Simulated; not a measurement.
Set up this calculation, as the native input.

```yaml
Task: single point
Functional: PBE
Potentials_or_basis: built-in PAW
Cutoff: "420 eV (not typed: the program's choice for these potentials)"
k_mesh: 7 × 7 × 7
Occupations: fermi-dirac, width 0.05 eV
Spin: no spin polarisation
```

BaTaO3:

```
CELL_PARAMETERS angstrom
4.13085 0.00000 0.00000
0.00000 4.13085 0.00000
0.00000 0.00000 4.13085
ATOMIC_POSITIONS crystal
Ta 0.49364 0.49409 0.49633
Ba 0.99757 0.01788 0.99850
O 0.50959 0.50152 0.99901
O 0.48894 0.99748 0.50115
O 0.99584 0.49568 0.49068
```

The cell comes from a database or a generator and needn't be the stable form of this composition.

The cell isn't the ideal one: atoms moved at random, drawn with an rms of 0.05 Å.

These files were run (other wordings do the same):

input.yaml

```yaml
crystal:
  lattice:
    - [4.130846, 0.0, 0.0]
    - [0.0, 4.130846, 0.0]
    - [0.0, 0.0, 4.130846]
  atoms:
    - { symbol: Ta, position: [0.493643, 0.49409, 0.496334] }
    - { symbol: Ba, position: [-0.002434, 0.017877, -0.001495] }
    - { symbol: O, position: [0.509586, 0.501523, -0.000991] }
    - { symbol: O, position: [0.488944, -0.00252, 0.501149] }
    - { symbol: O, position: [-0.004163, 0.495677, 0.490681] }
hamiltonian:
  xc: pbe
  pseudopotentials: { kind: paw }
kpoints:
  mp_grid: { grid: [7, 7, 7] }
scf:
  occupations: { method: fermi_dirac, width: 0.05 }
output:
  forces: true
  stress: true
  eigenvalues: true
```

Potentials or basis: built-in PAW.

Command:

```sh
$ dft run input.yaml --threads 2 --pin off --max-ram 5120MiB --backend cpu --events-out ev --progress --plain --runs-dir out
```

Results of the run:

The pressure is -1.6 GPa, the largest force is 0.618 eV/Å and the band gap on the k mesh is none (metal or under the smearing width).

Caveat: the pressure holds a Pulay correction of +0.5 GPa for the finite cutoff; an odd number of electrons without spin polarisation forces a metal; a magnetic or distorted state may lie lower.

It took 9.4 s on 2 threads of AMD EPYC 9B14 (Zen 4), on a shared host, peak memory 0.58 GiB.
